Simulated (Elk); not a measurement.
An Elk run on SmAg with settings drawn from a wide range, so not all are converged; totals and levels move with the basis, and no second program has checked them. The calculation used Elk 11.2.3 with local patches, DFT, Wu-Cohen GGA, all-electron APW+lo, Dirac cores, scalar-relativistic bands. Elk's input is in atomic units.

Command: `OMP_NUM_THREADS=1 elk` The run took 0.02 s on 1 thread of Arm Neoverse V1 (shared host), peak memory 0.04 GiB.

```
tasks
  0
  110
  115
  15
  10
  21

xctype
  26

rgkmax
  9

gmaxvr
  16

lmaxapw
  6

lmaxo
  6

lmaxi
  2

nrmtscf
  2.5

nempty
  4

epspot
  1e-07

epsengy
  1e-05

maxscl
  100

swidth
  0.002

stype
  1

lradstp
  4

mixtype
  1

hmaxvr
  6

nxlo
  1

nxoapwlo
  1

reducebf
  0.5

spinpol
  .true.

tforce
  .true.

sppath
  './'

avec
  6.84715574472 0.00000000000 0.00000000000
  0.00000000000 6.84715574472 0.00000000000
  0.00000000000 0.00000000000 6.84715574472

atoms
  2
  'Sm.in'
  1
  0.500000000000 0.500000000000 0.500000000000   0.000 0.000 -0.500
  'Ag.in'
  1
  0.000000000000 0.000000000000 0.000000000000   0.000 0.000 0.000

ngridk
  5 5 5

wplot
  120 100 1
  -0.55 0.3

plot1d
  8 30
  0.0000000000 0.0000000000 0.0000000000
  0.0000000000 0.5000000000 0.0000000000
  0.5000000000 0.5000000000 0.0000000000
  0.0000000000 0.0000000000 0.0000000000
  0.5000000000 0.5000000000 0.5000000000
  0.0000000000 0.5000000000 0.0000000000
  0.5000000000 0.5000000000 0.5000000000
  0.5000000000 0.5000000000 0.0000000000
```

Muffin-tin radii in the species files: Ag 2.34, Sm 2.52 bohr.

The cell comes from COD entry 1509544, which wasn't checked; take it as a given geometry. The listed cell was then made from it by scaling, straining or moving an atom.

What does the run give?

It refused before any iteration.
```
Warning(readinput): nxoapwlo beside nxlo (a quality's, too) :  1 1
 they can be nearly the same functions, and loops lose the density: leave one out then
Error(init0): requested spin-polarised run with spin-unpolarised
 exchange-correlation functional
```
